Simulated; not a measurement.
## K on a Zn site in ZnS, calculated

All numbers are calculated (PBE, collinear spin where a state has unpaired electrons to hold, no spin-orbit coupling; PAW set soft_2, 420 eV, k-mesh 2×2×2 shifted by half a step), not measured.

The relaxed host crystal (Kohn–Sham gap 2.02 eV over the whole zone):

```xyz
2
Lattice="0.0000 2.7212 2.7212 2.7212 0.0000 2.7212 2.7212 2.7212 0.0000" Properties=species:S:1:pos:R:3 pbc="T T T"
Zn    0.0000    0.0000    0.0000
S     1.3606    1.3606    1.3606
```

Supercell of 32 atoms, rows of the matrix [[1,1,1],[1,-3,1],[1,1,-3]] times the cell vectors; K on a Zn site at (0.000, 0.000, 0.000) in fractions of the cell above. Atoms are relaxed at the host's cell; charged cells sit in a uniform background.

Distances from the K atom (Å), by shell of the perfect crystal:

```csv
shell,perfect crystal,charge 0,charge -1
4 S,2.36,2.81,2.79
```

```csv
charge,moment of the cell (μB),moment on K (μB),gap of the cell on the mesh (eV),carriers
0,1.00,0.01,0.00,in a band of the host or near its edge
-1,0.00,0.00,3.27,none in the bands
```

On this mesh the host's own supercell has a gap of 3.59 eV.

At charge 0 a carrier lies in a band of the host or at its edge (levels aligned by the semicore states), so it isn't shown to be bound to the defect (semilocal functionals spread carriers too far and can miss a bound one), and no level is taken from that state.

No formation energy is given for the neutral state, since the neutral cell holds a carrier in a band.

No transition between neighbouring charges can be given. Lowest charge for a Fermi level at mid gap: -1, at the conduction band bottom: -1 (among the charges 0, -1). With the Fermi level at the valence band top the state -1 costs 2.54 eV, and 1.53 eV with the Fermi level at mid gap, which lies 1.01 eV above the valence band top; atoms are taken from and to the elements' standard states.

Caveats: semilocal functionals make gaps too small, which shifts levels too; small supercell, so energies and levels can be off by tenths of an eV; the atoms kept the symmetry of the start, so a distorted state could lie lower; the program doubts the potential alignment, as is usual in cells this small.

Potassium on the zinc site acts as a single acceptor: it supplies one valence electron where zinc supplies two, leaving a hole in the neutral cell. The cell moment of 1.00 μB with only 0.01 μB on K fits a closed-shell K⁺ ion and a hole in the valence states, which in ZnS are mainly S 3p. Adding an electron fills this hole and barely changes the K–S distance, from 2.81 to 2.79 Å, so the large outward relaxation from 2.36 Å comes from ion size rather than charge state. Even so, the K–S contacts remain shorter than is usual in potassium sulfide, which suggests that the surrounding lattice keeps the ion compressed. This strain, together with the loss of the more covalent Zn–S bonds, probably contributes to the cost of 1.53 eV for the negative state at mid gap. That cost is not a solubility estimate, because elemental potassium would react with ZnS or sulfur to form potassium sulfide, which limits the potassium chemical potential attainable at equilibrium.

Timing: 6 of the runs behind this took 1.2 s to 1.7 min of wall time each (median 7.6 s), on 8 threads of Arm Neoverse V1. Among them: PBE cell relaxation (2 atoms), 2.2 s; PBE phonon run, 7.3 s; PBE single point (32 atoms), 7.9 s; PBE relaxation (2 runs, 32 atoms), 29 s to 1.7 min each. Launch command: `dft run input.yaml --threads 8 --pin off --max-ram 16384MiB --backend cpu --events-out ev --progress --plain --runs-dir out`. This isn't a like-for-like benchmark. The machines were shared, and the program was a development build.
